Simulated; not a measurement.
Wanted: the native input for a run.

- Task: band structure
- Functional: r2SCAN
- Potentials or basis: all-electron LAPW, scalar-relativistic
- Cutoff: 307 eV (chosen from the basis error)
- Basis error allowed: 0.001 eV/atom
- k mesh: 9 × 9 × 5
- Occupations: fermi-dirac, width 0.05 eV
- Spin: collinear spin, ferromagnetic start
- Starting moments: [4.0, 4.0] μB

The system is Mn.

```xyz
2
Lattice="2.4836 0.0000 0.0000 -1.2418 2.1509 0.0000 0.0000 0.0000 4.0262" Properties=species:S:1:pos:R:3 pbc="T T T"
Mn    0.0000    1.4339    1.0065
Mn    1.2418    0.7170    3.0196
```

This isn't the form of Mn at room conditions, which is a 58-atom cubic cell.

One way to write it, as run:

input.yaml

```yaml
crystal:
  lattice:
    - [2.4836457705, 0.0, 0.0]
    - [-1.2418228853, 2.1509003313, 0.0]
    - [0.0, 0.0, 4.026195]
  atoms:
    - { symbol: Mn, position: [0.3333333333, 0.6666666667, 0.25], spin: 4.0 }
    - { symbol: Mn, position: [0.6666666667, 0.3333333333, 0.75], spin: 4.0 }
kpoints:
  mp_grid: { grid: [9, 9, 5] }
  band_path:
    path:
      - [0.0, 0.0, 0.0]
      - [0.5, 0.0, 0.0]
      - [0.3333333333, 0.3333333333, 0.0]
      - [0.0, 0.0, 0.0]
      - [0.0, 0.0, 0.5]
      - [0.5, 0.0, 0.5]
      - [0.3333333333, 0.3333333333, 0.5]
      - [0.0, 0.0, 0.5]
    npoints: 6
scf:
  occupations: { method: fermi_dirac, width: 0.05 }
hamiltonian:
  xc: r2scan
  pseudopotentials: { kind: all_electron, lapw: { basis_error: 0.001 } }
magnetization:
  spin_polarized: true
output:
  forces: true
  stress: true
  eigenvalues: true
```

Potentials or basis: all-electron LAPW, scalar-relativistic.

Run with:

```bash
$ dft run input.yaml --threads 2 --pin off --max-ram 6144MiB --backend cpu --events-out ev --progress --plain --runs-dir out
```

Results of the run:

* Pressure: 12.3 GPa
* Band gap along the path: none (metal or under the smearing width)
* Net moment: 0.44 μB per cell
* Absolute moment: 3.84 μB per cell
* Site moments: Mn -1.67, +2.10 μB

Caveat: the k mesh is thin for a metal, which can move the energy by tens of meV per atom; the starting moments weren't kept.

Wall time 5.3 min on 2 threads of Arm Neoverse V1, with other jobs on the host, peak memory 0.61 GiB.
